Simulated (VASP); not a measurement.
# NiSe (Sederholmite): electron localisation function with revPBE+D3+U

NiSe (Sederholmite):

```
Se Ni
1.0
     3.66130    0.00000    0.00000
    -1.83065    3.17078    0.00000
     0.00000    0.00000    5.35620
Se Ni
2 2
Direct
  0.66667 0.33333 0.75000
  0.33333 0.66667 0.25000
  0.00000 0.00000 0.50000
  0.00000 0.00000 0.00000
```

```
Program                : VASP 6.6.1
Task                   : electron localisation function
Functional             : revPBE
Dispersion             : D3
Potentials or basis    : VASP PAW PBE potentials, release 64 (Se, Ni)
Cutoff                 : 500 eV
k mesh                 : 6 × 6 × 4
Occupations            : fermi-dirac, width 0.02 eV
Spin                   : collinear spin, antiferromagnetic start
Starting moments       : [0.0, 0.0, 1.0, -1.0] μB
Hubbard terms          : Ni d U = 1 eV
Further INCAR settings : ALGO = All; EDIFF = 1e-06
```

```yaml
Pressure: -2.2 GPa
Band_gap_on_the_k_mesh: none (metal or under the smearing width)
Net_moment: 0.00 μB per cell
Site_moments: Se +0.00; Ni +0.49, -0.49 μB
Valence_electrons_inside_the_program's_atomic_spheres: Se 3.82; Ni 9.23
Dispersion_energy_per_atom: -0.576 eV
```

Stress tensor (GPa, compression positive):
```
-1.49  0.00  0.00
 0.00 -1.49  0.00
 0.00  0.00 -3.63
```

Levels at points of the mesh, in eV from the Fermi level:
Spin up:
| k point | band 13 | band 14 | band 15 | band 16 | band 17 | band 18 | band 19 | band 20 |
| --- | --- | --- | --- | --- | --- | --- | --- | --- |
| (0.00, 0.00, 0.00) | -1.27 | -1.27 | -0.57 | -0.01 | 1.44 | 1.44 | 3.06 | 3.39 |
| (0.50, 0.00, 0.00) | -1.70 | -1.58 | -1.50 | -0.94 | 0.50 | 1.70 | 4.18 | 4.37 |
| (0.00, 0.00, 0.50) | -1.78 | -1.56 | 0.37 | 0.37 | 0.91 | 0.91 | 4.60 | 4.68 |
| (0.50, 0.00, 0.50) | -1.71 | -1.65 | -0.71 | -0.08 | -0.04 | 0.58 | 3.53 | 3.58 |
Spin down:
| k point | band 14 | band 15 | band 16 | band 17 | band 18 | band 19 |
| --- | --- | --- | --- | --- | --- | --- |
| (0.00, 0.00, 0.00) | -1.27 | -0.57 | -0.01 | 1.44 | 1.44 | 3.06 |
| (0.50, 0.00, 0.00) | -1.58 | -1.50 | -0.94 | 0.50 | 1.70 | 4.18 |
| (0.00, 0.00, 0.50) | -1.56 | 0.37 | 0.37 | 0.91 | 0.91 | 4.60 |
| (0.50, 0.00, 0.50) | -1.65 | -0.71 | -0.08 | -0.04 | 0.58 | 3.53 |

Eigenvalues of the final occupation matrices:
| site | spin | trace | eigenvalues |
| --- | --- | --- | --- |
| site 3 d | 1 | 4.49 | 0.87 0.87 0.91 0.92 0.92 |
| site 3 d | 2 | 3.98 | 0.62 0.62 0.90 0.92 0.92 |
| site 4 d | 1 | 3.98 | 0.62 0.62 0.90 0.92 0.92 |
| site 4 d | 2 | 4.49 | 0.87 0.87 0.91 0.92 0.92 |

It took 43 s on 1 thread of Intel(R) Xeon(R) 6975P-C (Granite Rapids) (shared host), peak memory 0.26 GiB.

Caveat: the PAW data sets were made with another functional, which shifts forces and pressure a little; pairwise dispersion overbinds metals, which lowers pressure and volume. The state reached can hang on the start; a lower one may exist.
